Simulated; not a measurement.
LiH: Be on a Li site

Theory: DFT PBE, scalar-relativistic, plane waves, PAW. Settings: 420 eV cutoff, 2×2×2 k-mesh, shifted by half a step, Gaussian smearing of 0.01 eV, collinear spin in charge 0 alone.

Host crystal, relaxed:

```
CELL_PARAMETERS angstrom
0.00000 2.00355 2.00355
2.00355 0.00000 2.00355
2.00355 2.00355 0.00000
ATOMIC_POSITIONS crystal
Li 0.00000 0.00000 0.00000
H 0.50000 0.50000 0.50000
```

Supercell of 32 atoms, rows in host cell vectors: 1 -3 1; -3 1 1; 1 1 -3. Atoms relax at the host's cell, keeping the symmetry that the supercell leaves at the site. The cell is small, so energies carry finite-size errors of tenths of an eV. The host's Kohn–Sham gap is 2.98 eV. Atoms are taken from and returned to the elements' standard states. Charged cells are corrected for image charges with the computed static dielectric tensor (mean 14.9) and aligned with the host's potential at far atoms (alignment terms reach 0.04 eV; the program doubts the alignment in some charges, where it is up to 0.01 eV). No band-filling term is added, and the Fermi level counts from the host's valence band top.

Defect: Be on a Li site set at (0.000, 0.000, 0.000) of the host cell. Before relaxation its nearest neighbours are 6 H at 2.00 Å.

```json
{"charge": "+1", "E_f at the valence band top (eV)": "-0.33", "over the neutral state (eV)": "-3.16", "moment (μB)": "0.00", "largest move (Å)": "0.28", "atoms near the site": "6 H at 1.73 Å"}
{"charge": "0", "E_f at the valence band top (eV)": "2.83", "over the neutral state (eV)": "0.00", "moment (μB)": "1.00", "largest move (Å)": "0.27", "atoms near the site": "6 H at 1.74 Å"}
{"charge": "-1", "E_f at the valence band top (eV)": "6.39", "over the neutral state (eV)": "3.56", "moment (μB)": "0.00", "largest move (Å)": "0.26", "atoms near the site": "6 H at 1.74 Å"}
```

Among the charges computed the stable one is +1 at the valence band top and stays so across the gap. In charge 0, -1 the extra carrier would gain by moving to a band edge of the host, so it isn't bound in the gap. In charge 0, -1 the cell has partly filled bands: a level of the defect may be part filled, the carrier may sit in the host's bands, or levels may cross between the k points, so transitions that involve it are doubtful.

Timing: 7 of the runs behind this took 1.2 to 9.9 s of wall time each (median 3.3 s), on 1 to 4 threads of Arm Neoverse V1 or Intel Xeon Platinum 8488C (Sapphire Rapids), where recorded. For example: PBE single point, 1.2 s on 4 threads; PBE relaxation (3 runs), 2.1 to 9.9 s each on 4 threads. Launch command of the longest: `dft run input.yaml --threads 4 --pin off --max-ram 6144MiB --backend cpu --events-out ev --progress --plain --runs-dir out`. Each time covers all that its run computed. Some machines were shared, and the program was a development build.
